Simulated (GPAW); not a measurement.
Wanted: an ASE script for a GPAW 26.7.0 run.

```yaml
Task: relaxation of cell and atoms
Functional: PBE
Potentials_or_basis: GPAW PAW data sets (gpaw-data 1.2.1)
Cutoff: 600 eV
Basis: pw
k_mesh: 11 × 11 × 11
Occupations: fermi-dirac, width 0.05 eV
Spin: no spin polarisation
Target_pressure: 10 GPa
Maxiter: 150
Optimizer: BFGS
Fmax: 0.02 eV/Å
Max_steps: 60
Target_pressure: 10 GPa
Convergence: density=1e-05 forces=0.0001
```

Ag:

```
CELL_PARAMETERS angstrom
-1.65565 1.65565 1.65565
1.65565 -1.65565 1.65565
1.65565 1.65565 -1.65565
ATOMIC_POSITIONS crystal
Ag 0.00000 0.00000 0.00000
```

This isn't the form of Ag at room conditions, which is fcc.

The input as run:

run.py

```python
from ase import Atoms
from ase.filters import FrechetCellFilter
from ase.io import write
from ase.optimize import BFGS
from ase.units import GPa
from gpaw import GPAW, PW

atoms = Atoms(['Ag'],
              cell=[[-1.655654, 1.655654, 1.655654],
                    [1.655654, -1.655654, 1.655654],
                    [1.655654, 1.655654, -1.655654]],
              scaled_positions=[[0.0, 0.0, 0.0]],
              pbc=True)

calc = GPAW(mode=PW(600),
            xc='PBE',
            kpts={'size': (11, 11, 11), 'gamma': True},
            occupations={'name': 'fermi-dirac', 'width': 0.05},
            nbands=18,
            convergence={'density': 1e-05, 'forces': 0.0001},
            maxiter=150,
            txt='gpaw.txt')
atoms.calc = calc
opt = BFGS(FrechetCellFilter(atoms, scalar_pressure=10 * GPa), trajectory='relax.traj', logfile='-')
done = opt.run(fmax=0.02, steps=60)
calc.write('gs.gpw')
write('result.traj', atoms)
print('Converged:', done)
print('Cell:', atoms.cell.cellpar().round(4))
print('Volume:', round(atoms.get_volume(), 4))
print(atoms.get_scaled_positions().round(5))
```

Potentials or basis: GPAW PAW data sets (gpaw-data 1.2.1), pw.

Command:

```bash
$ OMP_NUM_THREADS=1 python run.py
```

It gave:

- Relaxed volume: 16.48 Å³/atom
- Relaxed cell: a = 2.777 Å, b = 2.777 Å, c = 2.777 Å, α = 109.47°, β = 109.47°, γ = 109.47°
- Space group after relaxing (to 0.05 Å): Im-3m (No. 229)
- Energy change on relaxing (the enthalpy is what falls): +42.2 meV/atom
- Ionic steps: 4
- Pressure after relaxing: 9.9 GPa
- Band gap on the k mesh: none (metal or under the smearing width)

Caveat: the real-space grid changes only in steps as the cell moves.

It took 61 s on 1 thread of Arm Neoverse N1, on a shared host, peak memory 0.17 GiB.
